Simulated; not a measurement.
# Y: from pressures at one cell to lattice constants

```cif
data_structure
_symmetry_space_group_name_H-M 'P 1'
_symmetry_Int_Tables_number 1
_cell_length_a 3.5143
_cell_length_b 3.5143
_cell_length_c 3.5143
_cell_angle_alpha 60.000
_cell_angle_beta 60.000
_cell_angle_gamma 60.000
_cell_volume 30.69
loop_
_atom_site_label
_atom_site_type_symbol
_atom_site_fract_x
_atom_site_fract_y
_atom_site_fract_z
_atom_site_occupancy
Y1 Y 0.00000 0.00000 0.00000 1
```

The runs use the primitive cell with vectors (0.000, 2.485, 2.485), (2.485, 0.000, 2.485), (2.485, 2.485, 0.000) Å, to which the k mesh refers.

The conventional cell has a = 4.970 Å, b = 4.970 Å, c = 4.970 Å, α = 90.00°, β = 90.00°, γ = 90.00°. Y (atom 1) is surrounded by 12 Y at 3.51 Å.

The cell is COD entry 1534898, as deposited and not checked against the literature; nothing was relaxed.

All-electron LAPW, scalar-relativistic.

Settings: a Γ-centred 14×14×14 k mesh, Fermi–Dirac smearing of 0.03 eV, basis error target 1 meV/atom, no spin polarisation.

With PBE, a Birch–Murnaghan fit over five volumes gives V0 = 32.45 Å³/atom, B0 = 39.1 GPa and B0′ = 3.21. At the listed cell (30.69 Å³/atom) the functionals give these pressures:

```tsv
functional	P (GPa)
PBE	2.38
LDA	-1.77
PBEsol	0.17
r²SCAN	3.36
```

**Question.** Taking the stiffness at this cell, B = B0 + B0′P = 46.7 GPa, to hold for all functionals, estimate each one's zero-pressure volume for this shape.

**Answer.** Murnaghan's form from the cell, V0 = V (1 − B0′P/B)^(−1/B0′), gives LDA 29.61, PBEsol 30.80, r²SCAN 33.30 Å³/atom, against 32.45 for PBE; in length, LDA -3.0 %, PBEsol -1.7 %, r²SCAN +0.9 % from PBE. Each functional's own stiffness differs, by 20 to 30 % at times, and the shifts of volume are uncertain by as much.

**Question.** A second r²SCAN run at V/V(cell) = 1.04 gives 1.60 GPa. Use both r²SCAN points to improve its estimate.

**Answer.** The mean modulus over that step is −ΔP/Δln V = 45 GPa. A Murnaghan curve with the same B0′ through both points has B0 = 37 GPa and V0 = 33.23 Å³/atom, which replaces the first estimate of 33.30.

Run times: 9 timed runs behind this took 5.4 to 8.4 s of wall time each (median 6.4 s), on one thread (processor not recorded). The program was a development build.
